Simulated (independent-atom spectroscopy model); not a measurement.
# X-ray fluorescence of CaB₂Rh₂

Material: CaB₂Rh₂, density 6.218 g/cm³ (from a cell in the Crystallography Open Database). Simulated primary fluorescence of a thick homogeneous sample (Sherman equation, xraylib cascade cross sections); no secondary enhancement or detector response. Only a fixed set of main lines is modelled (Kα, Kβ; from Sc Lℓ, Lη, Lα, Lβ1-4,6,15, Lγ1-3; from Gd Mα and Mβ, which are rough), and Siegbahn partners within 80 eV are merged at their weighted mean. Lines under 1 keV or 0.3 % are left out.

Conditions: 17.479 keV photons, incidence 30°, take-off 60° from the surface.

```
energy (keV)  assignment  relative intensity  depth (μm)
       2.377       Rh Lℓ                 2.8         1.9
       2.519       Rh Lη                0.91         2.2
       2.696    Rh Lα1,2               100.0         2.6
       2.834      Rh Lβ1                39.7         2.9
       2.906    Rh Lβ3,4                23.3         3.1
       2.923      Rh Lβ6                0.83         3.1
       3.001   Rh Lβ2,15                 8.6         3.3
       3.144      Rh Lγ1                 1.2         1.3
       3.364    Rh Lγ2,3                 1.4         1.1
       3.690    Ca Kα1,2                47.8         1.2
       4.013    Ca Kβ1,3                 7.3         1.5
```

The depth is the 1/e sampling depth of each line in this geometry.

Q: How do the shares of the listed intensity compare with the atomic fractions?

A: Rh: 76.4 % of the intensity, 40.0 % of the atoms; Ca: 23.6 % of the intensity, 20.0 % of the atoms. Excitation, fluorescence yield and absorption in the matrix differ from line to line. No peak is listed for B (not excited, outside the range or under the cut).
